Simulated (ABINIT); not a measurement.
Moving the functional in TlI

The structure is cubic, space group Pm-3m (No. 221). Conventional cell: a = 4.198 Å, b = 4.198 Å, c = 4.198 Å, α = 90.00°, β = 90.00°, γ = 90.00°. Tl (site symmetry m-3m) is surrounded by 8 I at 3.64 Å. I (site symmetry m-3m) has 8 Tl at 3.64 Å as nearest neighbours.

Kept alike: task band structure; k mesh 6 × 6 × 6; occupations fermi-dirac, width 0.05 eV; no spin polarisation. Program: ABINIT, potentials by row: JTH PAW LDA v2.0 (LDA); PseudoDojo NC SR PBEsol v0.4.1 standard (PBEsol). Cutoffs run from 599 to 952 eV. The mesh is that of the run's cell of 2 atoms. No spin-orbit coupling.

| functional | band gap (eV) | pressure (GPa) |
| --- | --- | --- |
| LDA | 1.456 | -2.16 |
| PBEsol | 1.522 | -0.90 |

Pressure is positive in compression; the values hold the error of the finite cutoff, so their zero can differ a little from the energy's minimum. Spin-orbit coupling, left out here, moves the band edges of heavy atoms and can close or invert small gaps. Runs of this series that gave no sound value for these columns are left out. Gaps are the smaller of the mesh's and the band path's.

Problem. What does the functional change here?

Solution. The band gap runs from 1.456 (LDA) to 1.522 eV (PBEsol). The pressure runs from -2.16 (LDA) to -0.90 GPa (PBEsol). A positive pressure means that the functional's own cell is larger than the one given, a negative one that it is smaller.

Wall times with 2 atoms in the input: LDA band structure, 40 s; PBEsol band structure, 50 s. They ran on 4 MPI ranks of AMD EPYC 7R43 (Zen 3). Launch command: `mpirun --bind-to none -np 4 abinit run.abi > log 2>&1`. This isn't a like-for-like benchmark. The hosts were shared, so the times are rough.
